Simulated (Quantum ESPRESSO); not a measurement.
# PbI2 under changes of volume

One of the cells (41.788 Å³/atom); the others are scaled copies at fixed shape and fractional positions:

```
CELL_PARAMETERS angstrom
4.55500 0.00000 0.00000
-2.27750 3.94475 0.00000
0.00000 0.00000 6.97700
ATOMIC_POSITIONS crystal
Pb 0.00000 0.00000 0.00000
I 0.66667 0.33333 0.73500
I 0.33333 0.66667 0.26500
```

```yaml
Program: Quantum ESPRESSO 7.5
Functional: PBE
Potentials_or_basis: SSSP 1.3 efficiency PBE
Cutoff: 748 eV
Density_cutoff: 5987 eV
k_mesh: 7 × 7 × 4
Occupations: fermi-dirac, width 0.05 eV
Spin: no spin polarisation
```

```csv
volume (Å³/atom),energy over the lowest point (meV/atom),pressure (GPa),gap on the mesh (eV),largest force (eV/Å)
39.281,?,?,?,?
40.117,40.67,3.1,2.18,0.396
40.953,25.96,2.4,2.20,0.280
41.788,14.88,1.7,2.22,0.173
42.624,7.08,1.2,2.24,0.074
43.460,2.22,0.6,2.25,0.018
44.296,0.00,0.1,2.26,0.103
```

**Question.** What does the run at 39.281 Å³/atom give?

**Answer.** Energy over the lowest point 59.44 meV/atom; pressure 4.0 GPa; gap on the mesh 2.15 eV; largest force 0.521 eV/Å.

Worked out: A Birch-Murnaghan fit of order 3 (a polynomial in V^(-2/3)) to the other rows has its minimum at 44.65 Å³/atom, just outside them, with B0 = V·E''(V) = 23 GPa and B' = 4.6 at fixed shape and positions, which overstates the stiffness. It gives 59.45 meV/atom at 39.281 Å³/atom, against the run's 59.44, and -dE/dV = 4.0 GPa, against 4.0. A straight line through the other rows of the gap, of slope 0.823 eV per unit of ln V (its deformation potential), extrapolates to 2.17 eV, against the run's 2.15.

Energies are extrapolated to zero smearing.

Caveats: spin-orbit coupling is left out, which as a rule narrows the gap of such compounds by several tenths of an eV; an odd mesh through Γ misses points on the zone boundary, where band edges often lie; this functional lacks dispersion, which binds the layers, so the pressure and a relaxed spacing across them are unreliable.

Run times: 7 timed runs behind this (PBE single point; inputs of 3 atoms) took 76 s to 1.9 min of wall time each (median 1.7 min), on one thread of Arm Neoverse V1. Launch command: `OMP_NUM_THREADS=1 pw.x -in pw.in > pw.out`. The hosts were shared with other jobs.
